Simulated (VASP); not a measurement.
Runs of VASP 6.6.1 on NaCrO2. The structure is trigonal, space group R-3m (No. 166). The conventional cell has a = 2.991 Å, b = 2.991 Å, c = 15.762 Å, α = 90.00°, β = 90.00°, γ = 120.00°. Cr (site symmetry -3m) is surrounded by 6 O at 2.02 Å. Na (site symmetry -3m) has 6 O at 2.34 Å as nearest neighbours. Around O (site symmetry 3m) lie 3 Cr at 2.02 Å. The cell is a database's computed one.

| task | potentials or basis | cell | cutoff (eV) | smearing | gap on the mesh (eV) | pressure (GPa) | moment (μB) |
| --- | --- | --- | --- | --- | --- | --- | --- |
| relaxation of cell and atoms | VASP PAW PBE potentials, release 64 (Cr_pv, Na_pv, O_s) | relaxed | 480 | fermi-dirac 0.05 eV | (a) | -0.1 | 3.00 |
| band structure | VASP PAW PBE potentials, release 64 (Cr_pv, Na_pv, O_s) | as given | 400 | fermi-dirac 0.05 eV | 1.33 | - | 3.00 |
| single point | VASP PAW PBE potentials, release 64 (Cr_pv, Na_pv, O) | as given | 520 | gaussian 0.029 eV | 1.33 | 4.7 | 3.00 |
| band structure | VASP PAW PBE potentials, release 64 (Cr_pv, Na_pv, O_h) | as given | 900 | fermi-dirac 0.05 eV | 1.33 | - | 3.00 |

Alike in all rows: level PBE; spin collinear, ferromagnetic start; k mesh 10 × 10 × 10.

Q: Estimate the missing entries.

A: (a) 1.43.

Caveats: a cell with one magnetic atom can't hold antiferromagnetic order, which such compounds often take; the cutoff is under 1.25 times the usual one of these potentials, so pressure, stress and relaxed cells hold a basis-set (Pulay) error (some runs).

A k mesh can miss the band edges.

Wall-clock times with 4 atoms in the input: PBE single point, 11 min; PBE band structure (2 runs), 6.2 to 26 min each; PBE cell relaxation, 23 min. They ran on one MPI rank of Intel Xeon Platinum 8488C (Sapphire Rapids). Launch command: `mpirun -np 1 vasp_std > vasp.out`. Each time covers all that its run computed. The hosts were shared with other jobs, which can slow a run.
